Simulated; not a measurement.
NaCaAlPHO5F2: field gradients at two levels of theory

Cell: a computed structure from the Materials Project (it need not be an observed phase).

```cif
data_NaCaAlPHO5F2
_symmetry_space_group_name_H-M 'P2_1/m'
_symmetry_Int_Tables_number 11
_cell_length_a 5.5940
_cell_length_b 7.2995
_cell_length_c 6.9570
_cell_angle_alpha 90.000
_cell_angle_beta 108.580
_cell_angle_gamma 90.000
loop_
_atom_site_label
_atom_site_type_symbol
_atom_site_symmetry_multiplicity
_atom_site_Wyckoff_symbol
_atom_site_fract_x
_atom_site_fract_y
_atom_site_fract_z
Na Na 2 e 0.9711 0.2500 0.4582
Ca Ca 2 a 0.0000 0.5000 0.0000
Al Al 2 d 0.5000 0.5000 0.5000
H H 2 e 0.4792 0.2500 0.2705
P P 2 e 0.4640 0.2500 0.8656
O11 O 4 f 0.4170 0.4234 0.7292
O15 O 2 e 0.7393 0.2500 0.0129
O17 O 2 e 0.2714 0.2500 0.9850
O19 O 2 e 0.5282 0.2500 0.4197
F F 4 f 0.8438 0.4995 0.6506
```

One atom of each set is listed.

First run. Level of theory: DFT, PBE, plane waves and PAW, scalar-relativistic, 420 eV cutoff, Γ-centred 4×3×4 k-points, Fermi–Dirac smearing 0.02 eV.

| site | V_zz (10²¹ V/m²) | η |
| --- | --- | --- |
| Na | 1.10 | 0.20 |
| Ca | -1.72 | 0.26 |
| Al | 1.33 | 0.30 |
| H | 3.49 | 0.08 |
| P | 1.10 | 0.21 |
| O11 | 9.88 | 0.13 |
| O15 | 8.88 | 0.04 |
| O17 | 8.91 | 0.00 |
| O19 | 10.19 | 0.92 |
| F | 5.56 | 0.07 |

Second run. The same atoms and settings, except that the functional is r2SCAN and the cutoff is 500 eV.

Problem. Given the first result, estimate the second.

Solution. 

```csv
site,V_zz,η,change of V_zz
Na,1.14,0.19,+0.04
Ca,-1.80,0.30,-0.08
Al,1.32,0.30,-0.01
H,3.41,0.08,-0.08
P,1.11,0.22,+0.01
O11,9.97,0.13,+0.09
O15,9.06,0.01,+0.18
O17,9.09,0.01,+0.18
O19,10.66,0.86,+0.47
F,5.46,0.05,-0.10
```

The largest change of V_zz is on O19, from 10.19 to 10.66. In per cent, |V_zz| changes by +4 on Na, +4 on Ca, -1 on Al, -2 on H, +1 on P, +1 to +5 on O, -2 on F (all sites that start above 0.5).

For the second run: At this cell the principal stresses reach 5 GPa in size with r2SCAN, which can matter for small gradients. The largest force is 0.5 eV/Å, so the atoms aren't at the calculated equilibrium and relaxing them would move these values. With these PAW files V_zz is typically within 2 to 3 % of all-electron values, but misses above 10 % occur on Al.

Cost: of two timed runs behind this (inputs of 24 atoms), the shorter took 54 s of wall time and the longer 1.8 min, on one thread of Arm Neoverse V2. Launch command: `dft run input.yaml --threads 1 --pin off --max-ram 2560MiB --backend cpu --events-out ev --progress --plain --runs-dir out`. The hosts were shared, so the times are rough. The program was a development build.
